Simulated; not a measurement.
## CsBr under changes of volume

One of the cells (40.468 Å³/atom); the others are scaled copies at fixed shape and fractional positions:

```xyz
2
Lattice="4.3256 0.0000 0.0000 0.0000 4.3256 0.0000 0.0000 0.0000 4.3256" Properties=species:S:1:pos:R:3 pbc="T T T"
Cs    0.0000    0.0000    0.0000
Br    2.1628    2.1628    2.1628
```

The cell comes from a database or a generator and needn't be the stable form of this composition.

```yaml
Program: an electronic-structure code
Functional: PBE
Potentials_or_basis: all-electron LAPW, scalar-relativistic
Cutoff: 109 eV (chosen from the basis error)
Basis_error_allowed: 0.0005 eV/atom
k_mesh: 6 × 6 × 6
Occupations: fermi-dirac, width 0.05 eV
Spin: no spin polarisation
```

| volume (Å³/atom) | energy over the lowest point (meV/atom) | pressure (GPa) | gap on the mesh (eV) |
| --- | --- | --- | --- |
| 38.040 | 20.20 | 1.7 | 4.66 |
| 38.850 | 12.68 | 1.3 | 4.58 |
| 39.659 | 7.10 | 0.9 | 4.50 |
| 40.468 | 3.25 | 0.6 | 4.42 |
| 41.278 | 0.94 | 0.3 | 4.35 |
| 42.087 | 0.00 | 0.1 | 4.27 |
| 42.896 | ? | ? | ? |

Task: What does the run at 42.896 Å³/atom give?

Result: Energy over the lowest point 0.28 meV/atom; pressure -0.2 GPa; gap on the mesh 4.20 eV.

Worked out: A Birch-Murnaghan fit of order 3 (a polynomial in V^(-2/3)) to the other rows has its minimum at 42.29 Å³/atom, just outside them, with B0 = V·E''(V) = 12.3 GPa and B' = 4.9. It gives 0.29 meV/atom at 42.896 Å³/atom, against the run's 0.28, and -dE/dV = -0.2 GPa, against -0.2. A straight line through the other rows of the gap, of slope -3.84 eV per unit of ln V, extrapolates to 4.20 eV, against the run's 4.20.

Energies are extrapolated to zero smearing.

Caveats: spin-orbit coupling is left out, which moves the levels of the heavy elements.

The runs don't all hold the same shells in valence.

Run times: 7 timed runs behind this (PBE single point; inputs of 2 atoms) took 7.9 to 10 s of wall time each (median 8.8 s), on one thread of AMD EPYC 7R43 (Zen 3). Launch command: `dft run input.yaml --threads 1 --pin off --max-ram 3072MiB --backend cpu --events-out ev --progress --plain --runs-dir out`. The hosts were shared, and the program was a development build.
